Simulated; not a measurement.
HgBr (started from an entry of an open crystallographic database) (r2SCAN+rVV10 geometry), in the program:

```cif
data_structure
_symmetry_space_group_name_H-M 'P 1'
_symmetry_Int_Tables_number 1
_cell_length_a 6.5045
_cell_length_b 6.5045
_cell_length_c 6.5045
_cell_angle_alpha 138.530
_cell_angle_beta 138.530
_cell_angle_gamma 60.092
_cell_volume 119.44
loop_
_atom_site_label
_atom_site_type_symbol
_atom_site_fract_x
_atom_site_fract_y
_atom_site_fract_z
_atom_site_occupancy
Hg1 Hg 0.11446 0.11446 0.00000 1
Hg2 Hg 0.88554 0.88554 0.00000 1
Br1 Br 0.34400 0.34400 0.00000 1
Br2 Br 0.65600 0.65600 0.00000 1
```

G0W0@r2SCAN with 654 empty bands, a screening cutoff of 180 eV and a 4×4×4 mesh (PAW, contour deformation) gives 3.398 eV over the mesh points, from an r2SCAN gap of 2.309 eV; it sums over 681 bands with 649 plane waves in the screening and a wave cutoff of 500 eV. G0W0 values are finite-basis, finite-mesh values. Spin-unpolarised throughout; all numbers are computed.

(1) Estimate the gap with starting point PBE0, with them a wave cutoff of 420 eV.

(2) Estimate the gap with frequency model Godby-Needs pole.

(3) Estimate the gap with starting point PBE, with them a wave cutoff of 420 eV.

(4) Estimate the gap with empty bands 271, screening cutoff 100 eV.

Answers

(1) 3.820 eV (+0.422 eV), from a Kohn-Sham gap of 3.530 eV.

(2) 3.431 eV (+0.033 eV), from a Kohn-Sham gap of 2.309 eV.

(3) 3.146 eV (-0.252 eV), from a Kohn-Sham gap of 1.984 eV.

(4) 3.377 eV (-0.021 eV), from a Kohn-Sham gap of 2.309 eV.

Spin-orbit coupling is left out; in compounds of Pb, Bi, Tl or Hg it can lower a gap by up to about 1 eV, split its edges or invert the bands.

With a shallow d shell on the cation, G0W0 converges slowly in bands and cutoff, so these values are in doubt.

Cost: 5 timed runs behind this (inputs of 4 atoms) needed 21 s to 1.8 min of wall time each (median 33 s), on one NVIDIA H100 GPU, with 2 threads of AMD EPYC 7R13 (Zen 3). The hosts were shared with other jobs. The program was a development build.
